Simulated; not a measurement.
Does relaxation matter for the field gradients of YPO4?

Start: an entry of the Crystallography Open Database (COD) (the entry's cell lengths or inner coordinates differ somewhat from later room-temperature determinations), taken as it stands.

Space group I4_1/amd:1 (No. 141); a = 6.8620, c = 6.1740 Å.

| site | Wyckoff | site symmetry | x | y | z |
| --- | --- | --- | --- | --- | --- |
| Y | 4a | -4m2 | 0.0000 | 0.0000 | 0.0000 |
| P | 4b | -4m2 | 0.0000 | 0.0000 | 0.5000 |
| O | 16h | .m. | 0.0000 | 0.1770 | 0.3040 |

One atom of each set is listed; the run and its k-mesh use a cell of 12 atoms with edges of 5.75, 5.75, 5.75 Å.

All values are calculated (DFT, PBE, plane waves and PAW, scalar-relativistic, 420 eV cutoff, Γ-centred 5×5×5 k-points, Fermi–Dirac smearing 0.02 eV), not measured.

The largest force at the start is 5.5 eV/Å. Relaxing the ions at fixed cell moves them by 0.230 Å at most (atom 10, O) and 0.188 Å rms.

| site | moved (Å) | first shell before | first shell after | V_zz before (10²¹ V/m²) | η before |
| --- | --- | --- | --- | --- | --- |
| Y | 0.000 | 8 O at 2.24 Å | 8 O at 2.29–2.43 Å | -5.47 | 0.00 |
| P | 0.000 | 4 O at 1.71 Å | 4 O at 1.56 Å | -1.66 | 0.00 |
| O | 0.230 | 1 P at 1.71 Å, 2 Y at 2.24 Å | 1 P at 1.56 Å, 2 Y at 2.29–2.43 Å | 14.22 | 0.14 |

Q: What are V_zz and η after the relaxation?

A: 

```tsv
site	V_zz after	η after	change of V_zz
Y	-0.51	0.00	+4.96
P	-0.87	0.00	+0.79
O	9.41	0.15	-4.81
```

The largest change of V_zz is on Y, from -5.47 to -0.51. In per cent, |V_zz| changes by -91 on Y, -47 on P, -34 on O (all sites that start above 0.5). On O V_xx and V_yy change places (or their axes turn by over 50°), so the two values of η hide a larger change. Forces this large mark an entry whose positions are poorly determined or wrongly transcribed.

Without spin–orbit coupling (the program notes it for Y) the gradients can shift by some per cent, and by up to a factor of two, as the program warns.
Before: The database positions are far from the calculated equilibrium, so these values describe the entry as written and may be far from the real compound's.
After: The database positions were far from equilibrium, so the relaxed structure may not be the compound's real one.

Of two timed runs behind this (inputs of 12 atoms), the shorter took 12 s of wall time and the longer 36 s, on one thread of Arm Neoverse V2. Launch command: `dft run input.yaml --threads 1 --pin off --max-ram 2560MiB --backend cpu --events-out ev --progress --plain --runs-dir out`. The hosts were shared with other jobs. The program was a development build.
